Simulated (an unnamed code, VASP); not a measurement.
# SrO (Fm-3m): VASP beside the unnamed code

Wanted: the spread between two codes on one cell, functional and k mesh. The cell is taken from a series of runs on this material, whose earlier steps may have relaxed, scaled, displaced or heated it; both programs get it as it stands.

Method: plane waves, with VASP 6.6.1 beside it; HSE06, in the unnamed code.

### Step 1. The structure

Symmetry: Fm-3m, No. 225, cubic system. Conventional cell: a = 5.123 Å, b = 5.123 Å, c = 5.123 Å, α = 90.00°, β = 90.00°, γ = 90.00°. Nearest to Sr lie 6 O at 2.56 Å. Nearest to O lie 6 Sr at 2.56 Å. Farther neighbours and most contacts between anions are not listed.

Coordinates:

```
Sr O
1.0
     0.00000    2.56134    2.56134
     2.56134    0.00000    2.56134
     2.56134    2.56134    0.00000
Sr O
1 1
Direct
  0.50000 0.50000 0.50000
  0.00000 0.00000 0.00000
```

### Step 2. VASP: single point, HSE06

With cell and atoms fixed, the geometry can't cause a difference; cores, projectors, grids and the points listed under the comparison can.

Lines of VASP's logs that name or quote its potential files are left out.

The run reads the wave functions of an earlier VASP run, which isn't shown here.

Input file INCAR:

```
SYSTEM = SrO
PREC = Accurate
ENCUT = 520
EDIFF = 1E-06
NELM = 100
ISMEAR = -1
SIGMA = 0.01
LREAL = .FALSE.
ALGO = Normal
LHFCALC = .TRUE.
AEXX = 0.25
GGA = PE
HFSCREEN = 0.208
LASPH = .TRUE.
NBANDS = 14
PRECFOCK = Fast
LORBIT = 11
LWAVE = .FALSE.
LCHARG = .FALSE.
KPAR = 8
ISIF = 2
```

Input file POSCAR:

```
SrO
1.0
    0.0000000000      2.5613353420      2.5613353420
    2.5613353420      0.0000000000      2.5613353420
    2.5613353420      2.5613353420      0.0000000000
Sr O
1 1
Direct
    0.5000000000      0.5000000000      0.5000000000
    0.0000000000      0.0000000000      0.0000000000
```

Input file KPOINTS:

```
Automatic mesh
0
Gamma
6 6 6
0 0 0
```

PAW data sets: Sr_sv and O (PBE family, release 64).

Launch:

```console
> mpirun -np 8 vasp_std
```

Numbers of over 12 decimals in the logs are rounded to 6 here.

What it wrote:

```text
[banner, memory and clock lines left out]
running    8 mpi-ranks, on    1 nodes
 distrk:  each k-point on    1 cores,    8 groups
 distr:  one band on    1 cores,    1 groups

 POSCAR found type information on POSCAR SrO
 POSCAR found :  2 types and       2 ions
|                                                                             |
|           W    W    AA    RRRRR   N    N  II  N    N   GGGG   !!!           |
|           W    W   A  A   R    R  NN   N  II  NN   N  G    G  !!!           |
|           W    W  A    A  R    R  N N  N  II  N N  N  G       !!!           |
|           W WW W  AAAAAA  RRRRR   N  N N  II  N  N N  G  GGG   !            |
|           WW  WW  A    A  R   R   N   NN  II  N   NN  G    G                |
|           W    W  A    A  R    R  N    N  II  N    N   GGGG   !!!           |
|                                                                             |
|     For optimal performance we recommend to set                             |
|       NCORE = 2 up to number-of-cores-per-socket                            |
|     NCORE specifies how many cores store one orbital (NPAR=cpu/NCORE).      |
|     This setting can greatly improve the performance of VASP for DFT.       |
|     The default, NCORE=1 might be grossly inefficient on modern             |
|     multi-core architectures or massively parallel machines. Do your        |
|     Unfortunately you need to use the default for GW and RPA                |
|     calculations (for HF NCORE is supported but not extensively tested      |
|     yet).                                                                   |
|                                                                             |

 LDA part: xc-table for (Slater+PW92), standard interpolation
 found WAVECAR, reading the header
 POSCAR, INCAR and KPOINTS ok, starting setup
 FFT: planning ... GRIDC
 FFT: planning ... GRID_SOFT
 FFT: planning ... GRID
 reading WAVECAR
 the WAVECAR file was read successfully
 initial charge from wavefunction
 entering main loop
       N       E                     dE             d eps       ncg     rms          rms(c)
DAV:   1    -0.141814028882E+02   -0.14181E+02   -0.23048E-01   460   0.577E+00    0.249E+00
DAV:   2    -0.141775884121E+02    0.38145E-02   -0.21697E-02   574   0.144E+00    0.122E+00
DAV:   3    -0.141771811966E+02    0.40722E-03   -0.31859E-03   496   0.523E-01    0.626E-01
DAV:   4    -0.141766693321E+02    0.51186E-03   -0.58672E-04   544   0.227E-01    0.349E-01
DAV:   5    -0.141765560177E+02    0.11331E-03   -0.25092E-04   490   0.135E-01    0.211E-01
DAV:   6    -0.141765169502E+02    0.39068E-04   -0.23327E-05   694   0.574E-02    0.119E-01
DAV:   7    -0.141765072260E+02    0.97241E-05   -0.92864E-06   558   0.335E-02    0.644E-02
DAV:   8    -0.141765052251E+02    0.20009E-05   -0.34921E-06   556   0.191E-02    0.369E-02
DAV:   9    -0.141765048629E+02    0.36223E-06   -0.99608E-07   284   0.106E-02
   1 F= -.14176505E+02 E0= -.14176505E+02  d E =-.665117E-17
```

Hardware: 8 MPI ranks of AMD EPYC 9R45 (Zen 5), shared host.

OUTCAR, selected parts (step 2):

```text
ion  position               nearest neighbor table
   1  0.500  0.500  0.500-   2 2.56   2 2.56   2 2.56   2 2.56   2 2.56   2 2.56
   2  0.000  0.000  0.000-   1 2.56   1 2.56   1 2.56   1 2.56   1 2.56   1 2.56

  LATTYP: Found a face centered cubic cell.
 ALAT       =     5.1226706840

 Subroutine GETGRP returns: Found 48 space group operations
 (whereof 48 operations were pure point group operations)

The static configuration has the point symmetry O_h .

 Found     16 irreducible k-points:

   k-points           NKPTS =     16   k-points in BZ     NKDIM =    216   number of bands    NBANDS=     14

   dimension x,y,z NGX =    28 NGY =   28 NGZ =   28
   dimension x,y,z NGXF=    56 NGYF=   56 NGZF=   56

   ENCUT  =  520.0 eV  38.22 Ry    6.18 a.u.   6.74  6.74  6.74*2*pi/ulx,y,z

   NELECT =      16.0000    total number of electrons

 k-points in reciprocal lattice and weights: Automatic mesh
   0.00000000  0.00000000  0.00000000       0.005
   0.16666667  0.00000000  0.00000000       0.037
   0.33333333  0.00000000  0.00000000       0.037
   0.50000000  0.00000000  0.00000000       0.019
   0.16666667  0.16666667  0.00000000       0.028
   0.33333333  0.16666667  0.00000000       0.111
   0.50000000  0.16666667  0.00000000       0.111
  -0.33333333  0.16666667  0.00000000       0.111
  -0.16666667  0.16666667  0.00000000       0.056
[...]
-0.33333333  0.33333333  0.16666667       0.111
  -0.33333333  0.50000000  0.16666667       0.056

  exchange ACFDT corr.  =         0.00000000  see jH, gK, PRB 81, 115126

 average (electrostatic) potential at core
       1 -32.0637       2 -64.3628

 E-fermi :   0.9965

 k-point     1 :       0.0000    0.0000    0.0000
  band No.  band energies     occupation
    ...
      4     -13.9741      2.00000
      5     -13.9741      2.00000
      6       0.6464      2.00000
      7       0.6464      2.00000
      8       0.6464      2.00000
      9       6.2029      0.00000
     10       8.5481      0.00000
     11       8.5481      0.00000
     12       8.5481      0.00000
     13      10.8237      0.00000
    ...

 k-point     2 :       0.1667    0.0000    0.0000
  band No.  band energies     occupation
    ...
      4     -13.9939      2.00000
      5     -13.6229      2.00000
      6      -0.0825      2.00000
      7       0.2987      2.00000
      8       0.2988      2.00000
      9       7.3851      0.00000
     10       8.3157      0.00000
     11       9.1201      0.00000
     12       9.1201      0.00000
     13      11.5847      0.00000
    ...

 k-point     3 :       0.3333    0.0000    0.0000
  band No.  band energies     occupation
    ...
      4     -14.0329      2.00000
      5     -13.1497      2.00000
      6      -1.1828      2.00000
      7      -0.3069      2.00000
      8      -0.3068      2.00000
      9       8.5223      0.00000
     10       9.6065      0.00000
     11      10.5237      0.00000
     12      10.5237      0.00000
     13      13.3048      0.00000
    ...

  Total        0.4871911      0.4871911      0.4871911     -0.0000000     -0.0000000      0.0000000
  in kB       23.2263331     23.2263331     23.2263331     -0.0000000     -0.0000000      0.0000000
  external PRESSURE =      23.2263331 kB  Pullay stress =       0.0000000 kB

  energy-cutoff  :      520.00
  volume of cell :       33.61
      direct lattice vectors                 reciprocal lattice vectors
     0.000000000  2.561335342  2.561335342    -0.195210675  0.195210675  0.195210675
     2.561335342  0.000000000  2.561335342     0.195210675 -0.195210675  0.195210675
     2.561335342  2.561335342  0.000000000     0.195210675  0.195210675 -0.195210675

 POSITION                                       TOTAL-FORCE (eV/Angst)
 -----------------------------------------------------------------------------------
      2.56134      2.56134      2.56134        -0.000000      0.000000      0.000000
      0.00000      0.00000      0.00000         0.000000     -0.000000     -0.000000
 -----------------------------------------------------------------------------------
    total drift:                               -0.000001     -0.000001     -0.000001

  FREE ENERGIE OF THE ION-ELECTRON SYSTEM (eV)
  ---------------------------------------------------
  free  energy   TOTEN  =       -14.1765048629 eV

  energy  without entropy=      -14.1765048629  energy(sigma->0) =      -14.17650486

 total charge
# of ion       s       p       d       tot
------------------------------------------
    1        2.014   5.866   0.233   8.113
    2        1.555   3.460   0.000   5.015
--------------------------------------------------
tot          3.570   9.326   0.233  13.129

[... 3 further parts left out ...]
```

The run ends at a pressure of 2.32 GPa.

(Part 1 of 2 ends here.)

[Lines on the potential files, build, host, timing and source positions are cut from VASP's logs without a mark.]

[Logs are printed without paths, hosts, clocks, repeated set-up lines and the standing remarks that a program may print on its own settings, such as how far it seeks lower states.]

[Hosts, paths, dates, database ids (printed as entryN), source tags and the programs' standing remarks are cut or masked in the printed files.]

[VASP runs that did not converge can be left out without a line of their own.]
